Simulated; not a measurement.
A 5-atom cell of AgNO3 started from a crystallographic database, relaxed with r2SCAN+rVV10 in a PAW code. The symmetry is R3m (No. 160, trigonal); conventional cell a = 5.058 Å, c = 7.962 Å, 11.76 Å³ an atom. Ag has 9 O at 2.61–2.62 Å; N has 3 O at 1.25 Å; O has 1 N at 1.25 Å and 3 Ag at 2.61–2.62 Å.

The axes x, y and z are those of this cell:
```xyz
5
Lattice="2.5291 1.4602 2.6541 -2.5291 1.4602 2.6541 0.0000 -2.9204 2.6541" Properties=species:S:1:pos:R:3 pbc="T T T"
Ag    0.0000    0.0000    0.0591
N     0.0000    0.0000    3.3814
O     1.0864   -0.6272    3.3615
O     0.0000    1.2544    3.3615
O    -1.0864   -0.6272    3.3615
```

Unstrained: With PBE the valence top lies at L and the conduction bottom at T, 1.551 eV higher; the smallest vertical gap, at k = (0.526, 0.474, 1/2), is 2.246 eV. r2SCAN gives an indirect gap of 1.988 eV, from L to T; the least direct gap is 2.710 eV at T. The HSE06 gap is indirect, 3.387 eV (L to T), below the direct gap of 4.092 eV at T. Meshes: PBE 6×6×6, r2SCAN 6×6×6, HSE06 4×4×4. Strains are changes of length per length. After each strain the atoms were relaxed again with r2SCAN+rVV10 in this cell and within any symmetry left, so distortions that break it or need a larger cell weren't tested; points keep the names that they have in the unstrained zone. Calculated for a static, non-magnetic cell.

Task: Estimate what uniaxial +3.54 % along x, other directions held does to the gap.

Result: PBE: the gap goes from 1.551 to 1.647 eV (+0.095 eV); the L points, equivalent before, split by 100 meV, and the valence top lies at those like (0, 0, 1/2). r2SCAN: the gap goes from 1.988 to 2.090 eV (+0.102 eV); the L points, equivalent before, split by 107 meV, and the valence top lies at those like (0, 0, 1/2). HSE06: the gap goes from 3.387 to 3.499 eV (+0.112 eV); the L points, equivalent before, split by 109 meV, and the valence top lies at those like (0, 0, 1/2).

Task: Estimate what uniaxial -0.81 % along y, other directions held does to the gap.

Result: PBE: the gap goes from 1.551 to 1.497 eV (-0.054 eV); the L points, equivalent before, split by 25 meV, and the valence top lies at those like (0, 0, 1/2). r2SCAN: the gap goes from 1.988 to 1.931 eV (-0.057 eV); the L points, equivalent before, split by 27 meV, and the valence top lies at those like (0, 0, 1/2). HSE06: the gap goes from 3.387 to 3.326 eV (-0.061 eV); the L points, equivalent before, split by 27 meV, and the valence top lies at those like (0, 0, 1/2).

Task: Apply isotropic -5.62 % on every length. How far does the gap move, against the unstrained cell?

Result: PBE: the gap goes from 1.551 to 0.903 eV (-0.648 eV). r2SCAN: the gap goes from 1.988 to 1.301 eV (-0.687 eV). HSE06: the gap goes from 3.387 to 2.630 eV (-0.757 eV).

The runs are scalar-relativistic, without spin-orbit coupling.

Where an edge lies off the special points, it is a point of the mesh or the k point where a search put PBE's edge or least direct gap, reused for the other functionals, whose own edges may lie a little apart.

Coordinates of k points refer to the reciprocal vectors of the primitive cell of the runs.

The meshes of the hybrids are coarse, so their gaps aren't converged to the digits shown.

Wall times with 5 atoms in the input: PBE single point (4 runs), 1.8 to 4 s each; r2SCAN single point (4 runs), 3.6 to 8.5 s each; HSE06 single point (4 runs), 27 to 48 s each. They ran on 4 threads of Arm Neoverse V1. Launch command: `dft run input.yaml --threads 4 --pin off --max-ram 4608MiB --backend cpu --events-out ev --progress --plain --runs-dir out`. The times give a sense of scale, and aren't a controlled comparison. The hosts were shared, and the program was a development build.
